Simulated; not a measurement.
AlBO3 (R-3c) from a database of computed structures was relaxed with 3 functionals in a plane-wave code, cell and atoms free, the symmetry of the start kept (meshes: PBE 6×6×6, r2SCAN 6×6×6, PBEsol 6×6×6). Calculated for a static, non-magnetic cell.

The PBEsol result:
```xyz
10
Lattice="2.2376 1.2919 4.5794 -2.2376 1.2919 4.5794 0.0000 -2.5838 4.5794" Properties=species:S:1:pos:R:3 pbc="T T T"
Al    0.0000    0.0000    6.8692
Al    0.0000    0.0000    0.0000
B     0.0000    0.0000   10.3038
B     0.0000    0.0000    3.4346
O     0.6909    1.3872    5.7243
O     0.8559   -1.2919    5.7243
O     1.5468    0.0953    8.0140
O    -0.6909   -1.3872    8.0140
O    -0.8559    1.2919    8.0140
O    -1.5468   -0.0953    5.7243
```

Space group R-3c (No. 167), trigonal; conventional cell a = 4.475 Å, c = 13.738 Å, 7.94 Å³ an atom. Al is surrounded by 6 O at 1.93 Å; B is surrounded by 3 O at 1.38 Å; O is surrounded by 1 B at 1.38 Å and 2 Al at 1.93 Å.

Question: What lattice does r2SCAN give?

Answer: a = 4.465 Å, c = 13.752 Å; the volume differs by -0.4 % from PBEsol's. Al has 6 O at 1.92 Å; B has 3 O at 1.38 Å; O has 1 B at 1.38 Å and 2 Al at 1.92 Å.

Question: What lattice does PBE give?

Answer: a = 4.505 Å, c = 13.921 Å; the volume differs by +2.7 % from PBEsol's. Al is surrounded by 6 O at 1.95 Å; B is surrounded by 3 O at 1.39 Å; O is surrounded by 1 B at 1.39 Å and 2 Al at 1.95 Å.

Question: Held at the r2SCAN cell, what mean stress does PBE find, and does its sign point to its own minimum?

Answer: Yes. PBE +7.00 GPa, and its relaxed volume is +3.1 % from r2SCAN's. Compression counts positive, so a positive stress asks for a larger cell.

Wall time of the runs with 10 atoms in the input: PBE band structure, 8.8 s; PBEsol relaxation, 21 s; PBE relaxation, 34 s; r2SCAN relaxation, 55 s. They ran on 4 threads of Intel Xeon at 2.5 GHz (Skylake/Cascade Lake). Launch command: `dft run input.yaml --threads 4 --pin off --max-ram 6451MiB --backend cpu --events-out ev --progress --plain --runs-dir out`. Each time covers all that its run computed. The hosts were shared, so the times are rough. The program was a development build.
